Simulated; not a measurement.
Crystal: LaGaO3.

```xyz
5
Lattice="3.9135 0.0000 0.0000 0.0000 3.9135 0.0000 0.0000 0.0000 3.9135" Properties=species:S:1:pos:R:3 pbc="T T T"
La    1.9567    1.9567    1.9567
Ga    0.0000    0.0000    0.0000
O     1.9567    0.0000    0.0000
O     0.0000    0.0000    1.9567
O     0.0000    1.9567    0.0000
```

The cell comes from a database or a generator and needn't be the stable form of this composition.

* Program: an electronic-structure code
* Task: relaxation of cell and atoms
* Functional: r2SCAN
* Potentials or basis: built-in PAW
* Cutoff: 500 eV (not typed: the program's choice for these potentials)
* k mesh: 7 × 7 × 7
* Occupations: fermi-dirac, width 0.05 eV
* Spin: no spin polarisation

At the start: volume 11.99 Å³/atom.

Question: Where does the relaxation end?

Answer: It ends after 4 steps and the volume is 11.67 Å³/atom (-2.7 %); space group Pm-3m (No. 221, to 0.05 Å).

The path:
```
step  energy change (eV)  largest force (eV/Å)  volume (Å³)
   1              0.0000                0.0000        59.94
   2             -0.0270                0.0000        58.41
   3             -0.0271                0.0000        58.33
   4             -0.0261                0.0000        58.33
```

Final structure:
```cif
data_structure
_symmetry_space_group_name_H-M 'P 1'
_symmetry_Int_Tables_number 1
_cell_length_a 3.8782
_cell_length_b 3.8782
_cell_length_c 3.8782
_cell_angle_alpha 90.000
_cell_angle_beta 90.000
_cell_angle_gamma 90.000
_cell_volume 58.33
loop_
_atom_site_label
_atom_site_type_symbol
_atom_site_fract_x
_atom_site_fract_y
_atom_site_fract_z
_atom_site_occupancy
La1 La 0.50000 0.50000 0.50000 1
Ga1 Ga 0.00000 0.00000 0.00000 1
O1 O 0.50000 0.00000 0.00000 1
O2 O 0.00000 0.00000 0.50000 1
O3 O 0.00000 0.50000 0.00000 1
```

Caveat: the magnetic or orbital state may not be the lowest; the plane-wave basis is chosen anew once the cell has moved, so the energies of steps on either side of that aren't comparable; the PAW data sets come from PBE, with cores solved anew for the run's functional, which leaves a small shift of forces and pressure.

The r2SCAN cell relaxation behind this (5 atoms in its input) took 15 s of wall time on 2 threads of Arm Neoverse V1, with a peak memory of 0.51 GiB. Launch command: `dft run input.yaml --threads 2 --pin off --max-ram 5632MiB --backend cpu --events-out ev --progress --plain --runs-dir out`. The host was shared, and the program was a development build.
